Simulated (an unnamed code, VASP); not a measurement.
Al2Ru in VASP and in the unnamed code

INCAR

```
ALGO = Normal
EDIFF = 1E-7
ENCUT = 520
GGA = PS
ISIF = 2
ISMEAR = 0
LASPH = T
LCHARG = F
LREAL = F
LWAVE = F
NBANDS = 17
NELM = 100
PREC = Accurate
SIGMA = 0.1
```

Contents of KPOINTS:

```
k-points
0
Gamma
  1 1 1
```

Contents of POSCAR:

```
Al2Ru
1.0
   -1.5807629707      1.5969807111      4.2558240651
    1.5463810982     -1.5467208207      4.2245396220
    1.5614469953      1.5274048453     -4.2372475064
Al Ru
2 1
Direct
    0.6367552543      0.6869735162      0.0161113137
    0.3120922035      0.3647170365      0.0264437770
    0.0003896391     -0.0061878737      0.0201273540
```

Input for the unnamed code:

```yaml
crystal:
  lattice:
    - [-1.5807629707, 1.5969807111, 4.2558240651]
    - [1.5463810982, -1.5467208207, 4.224539622]
    - [1.5614469953, 1.5274048453, -4.2372475064]
  atoms:
    - { symbol: Al, position: [0.6367552543, 0.6869735162, 0.0161113137] }
    - { symbol: Al, position: [0.3120922035, 0.3647170365, 0.026443777] }
    - { symbol: Ru, position: [0.0003896391, -0.0061878737, 0.020127354] }
basis:
  ecutwfc: 420
kpoints:
  mp_grid: { grid: [1, 1, 1] }
hamiltonian:
  xc: pbesol
scf:
  occupations: { method: gaussian, width: 0.1 }
output:
  forces: true
  stress: true
  eigenvalues: true
```

Change from the starting cell: kmesh displaced: [1, 1, 1] Gamma-centred.

Alike in both runs: task single point; functional PBEsol; k mesh 1 × 1 × 1; occupations gaussian, width 0.1 eV; no spin polarisation.

|  | VASP | unnamed code |
| --- | --- | --- |
| version | VASP 6.6.1 | unnamed code |
| potentials or method | VASP PAW PBE potentials, release 64 (Al, Ru_pv) | scalar-relativistic, plane waves, PAW |
| plane-wave cutoff (eV) | 520 | 420 |
| valence electrons in the cell | 20 | 22 |

VASP gave:

| Property | Result |
| --- | --- |
| gap on the k mesh at the Fermi level (eV) | 1.06 |
| least direct gap on the mesh (eV) | 1.06 |
| pressure (GPa) | 8.0 |
| largest component of the traceless stress (GPa) | 20.89 |
| rms of the force components (eV/Å) | 1.863 |

Task: Estimate the unnamed code's values.

Result: gap on the k mesh at the Fermi level (eV): 1.19; least direct gap on the mesh (eV): 1.19; pressure (GPa): 7.6; largest component of the traceless stress (GPa): 21.98; rms of the force components (eV/Å): 1.858.

Atom by atom the forces differ by 0.007 eV/Å (rms over components). The two sets of potentials don't hold the same shells in valence.

Caveats: the k mesh is coarse (spacing up to 2.87 Å⁻¹), so the values aren't converged; the PAW data sets were made with another functional, which shifts forces and pressure a little (VASP); an odd mesh through Γ misses points on the zone boundary, where band edges often lie.

Cost of the runs:

|  | VASP | unnamed code |
| --- | --- | --- |
| wall time | not given | 0.42 s |
| run on | 1 core | 1 thread |
| processor | Intel Xeon 6975P-C (Granite Rapids) | Intel Xeon 6975P-C (Granite Rapids) |
| launch command | `mpirun -np 1 vasp_gam > vasp.out` | `dft run input.yaml --threads 1 --pin off --max-ram 2560MiB --backend cpu --events-out ev --progress --plain --runs-dir out` |

Each run was timed once on a shared host, so it is rough. A run may also have computed things that aren't shown. The unnamed code was a development build. These times show the scale of the cost.
